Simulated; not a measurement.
**LaN, one cell by several methods**

```yaml
crystal:
  lattice:
    - [0.00000, 2.64500, 2.64500]
    - [2.64500, 0.00000, 2.64500]
    - [2.64500, 2.64500, 0.00000]
  atoms:
    - { symbol: La, position: [0.00000, 0.00000, 0.00000] }
    - { symbol: N, position: [0.50000, 0.50000, 0.50000] }
```

Atoms are numbered in the order listed.

The cell is COD entry 1537959, as deposited and not checked against the literature; nothing was relaxed.

No spin–orbit coupling, which matters for the heavy atoms here.

Levels of theory: DFT, PBE, PAW with the program's default frozen-core files, scalar-relativistic; DFT, PBE, all-electron PAW with datasets made for the crystal, scalar-relativistic; DFT, PBE, all-electron LAPW, scalar-relativistic.

For PAW: a Γ-centred 8×8×8 k mesh, Fermi–Dirac smearing of 0.01 eV, cutoff 420 eV, no spin polarisation. The crystal-made all-electron datasets (AE datasets) take a cutoff of 320 eV at this cell. LAPW targets a basis error of 1 meV/atom. The runs share mesh, smearing and spin set-up. Plane-wave (PAW) pressures include the program's estimate of the Pulay term.

Stress and pressure are positive in compression.

Levels count from the Fermi level.

| quantity | PAW | AE datasets | LAPW |
| --- | --- | --- | --- |
| pressure (GPa) | 1.34 | 1.39 | 1.40 |
| highest filled level at K (eV) | -0.257 | -0.257 | -0.257 |
| lowest empty level at K (eV) | 1.632 | 1.632 | 1.632 |
| highest filled level at W (eV) | -0.418 | -0.417 | -0.417 |
| lowest empty level at W (eV) | 2.564 | 2.566 | 2.566 |
| highest filled level at L (eV) | -2.065 | -2.065 | -2.065 |
| lowest empty level at L (eV) | 3.283 | 3.290 | 3.290 |

PAW's pressure differs from the LAPW value by -0.06 GPa.

Cost: 3 timed runs behind this (inputs of 2 atoms) took 7.9 to 10 s of wall time each, on one thread (processor not recorded). The program was a development build.
